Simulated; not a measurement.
# Sensitivity of the gradients in Ba3MgNb2O9 to the input

This input was run with an electronic-structure code:

```yaml
crystal:
  lattice:
    - [5.7754409708, 0.0, 0.0]
    - [-2.8877204854, 5.0016785988, 0.0]
    - [0.0, 0.0, 7.08762]
  atoms:
    - { symbol: Ba, position: [0.3333333333, 0.6666666667, 0.66814] }
    - { symbol: Ba, position: [0.6666666667, 0.3333333333, 0.33186] }
    - { symbol: Ba, position: [0.0, 0.0, 0.0] }
    - { symbol: Mg, position: [0.0, 0.0, 0.5] }
    - { symbol: Nb, position: [0.3333333333, 0.6666666667, 0.17921] }
    - { symbol: Nb, position: [0.6666666667, 0.3333333333, 0.82079] }
    - { symbol: O, position: [0.5, 0.0, 0.0] }
    - { symbol: O, position: [0.0, 0.5, 0.0] }
    - { symbol: O, position: [0.5, 0.5, 0.0] }
    - { symbol: O, position: [0.17061, 0.34122, 0.3257] }
    - { symbol: O, position: [0.65878, 0.82939, 0.3257] }
    - { symbol: O, position: [0.17061, 0.82939, 0.3257] }
    - { symbol: O, position: [0.34122, 0.17061, 0.6743] }
    - { symbol: O, position: [0.82939, 0.65878, 0.6743] }
    - { symbol: O, position: [0.82939, 0.17061, 0.6743] }
  symmetry: { detect: false }
kpoints:
  mp_grid: { grid: [4, 4, 2] }
scf:
  occupations: { method: fermi_dirac, width: 0.02 }
hamiltonian:
  xc: pbe
  pseudopotentials: { kind: paw }
  hubbard: { sites: [{ species: Nb, l: d, u_eff: 3.0 }], double_counting: amf }
output:
  forces: true
  stress: true
  populations: true
  efg:
    quadrupole_moments_barn: { Ba: 0.236, Mg: 0.1994, Nb: -0.32, O: -0.02558 }
    contact_densities: true
```

It converged. Of its output the block on the nuclei alone is shown, without the SCF iterations, energies, forces and stress (one atom of each set):

```
--- PAW observables at the nuclei: V_zz in 10²¹ V/m², potentials from the cell's mean, atoms counted from 1 ---
  atom   1  Ba V_zz =    +0.466619   η = 0.0000   by run symmetry: not_imposed   C_q = +2.6627 MHz
            electrostatic potential = -9627.172094 V   contact ρ = 2065456.554748 e/Å³
  atom   3  Ba V_zz =    -0.579597   η = 0.0001   by run symmetry: not_imposed   C_q = -3.3074 MHz
            electrostatic potential = -9627.342873 V   contact ρ = 2065456.521855 e/Å³
  atom   4  Mg V_zz =    -0.140021   η = 0.0000   by run symmetry: not_imposed   C_q = -0.6751 MHz
            electrostatic potential = -1108.528252 V   contact ρ = 7795.903278 e/Å³
  atom   5  Nb V_zz =    +1.209199   η = 0.0001   by run symmetry: not_imposed   C_q = -9.3563 MHz
            electrostatic potential = -6136.740712 V   contact ρ = 540933.676890 e/Å³
  atom   7  O  V_zz =    +1.833672   η = 0.0561   by run symmetry: not_imposed   C_q = -1.1342 MHz
            electrostatic potential = -627.904489 V   contact ρ = 2157.087029 e/Å³
  atom  10  O  V_zz =    -0.468095   η = 0.8753   by run symmetry: not_imposed   C_q = +0.2895 MHz
            electrostatic potential = -627.970373 V   contact ρ = 2157.357646 e/Å³
```

**Question.** Can these gradients be trusted, and how do they compare with a run on standard settings?

**Answer.** Not as converged values. Against the standard input the change is `kpoints.mp_grid.grid`: [5, 5, 3] → [4, 4, 2]; `hamiltonian.hubbard`: not typed → {sites: [{species: Nb, l: d, u_eff: 3.0}], double_counting: amf}; `crystal.symmetry`: not typed → {detect: false}. A site carries the number of its first atom; V_zz in 10²¹ V/m².

```tsv
site	V_zz standard	η standard	V_zz here	η here
Ba1	0.46	0.00	0.47	0.00
Ba3	-0.55	0.00	-0.58	0.00
Mg	-0.14	0.00	-0.14	0.00
Nb	1.19	0.00	1.21	0.00
O7	1.71	0.04	1.83	0.06
O10	-0.56	0.66	-0.47	0.88
```

The largest change of V_zz is on O7, from 1.71 to 1.83. In per cent, |V_zz| changes by +6 on Ba, +2 on Nb, -17 to +7 on O (all sites that start above 0.5). Where |V_zz| stays above 0.1, η moves most on O10, from 0.66 to 0.88. SCF iterations: 6 and 10. In the changed run the k-mesh is coarser than the standard one, so its values aren't converged ones.

On the reference run: The values hang on the deposited positions: relaxing the atoms moves V_zz on Ba1 from 0.46 to 0.25, on Ba3 from -0.55 to -0.17, on Nb from 1.19 to 0.96. Without spin–orbit coupling (the program notes it for Ba and Nb) the gradients can shift by some per cent, and by up to a factor of two, as the program warns.

Time and hardware: 3 timed runs behind this (inputs of 15 atoms) took 10 to 29 s of wall time each, on one thread of Intel Xeon 6975P-C (Granite Rapids). Launch command: `dft run input.yaml --threads 1 --pin off --max-ram 2560MiB --backend cpu --events-out ev --progress --plain --runs-dir out`. The hosts were shared, and the program was a development build.
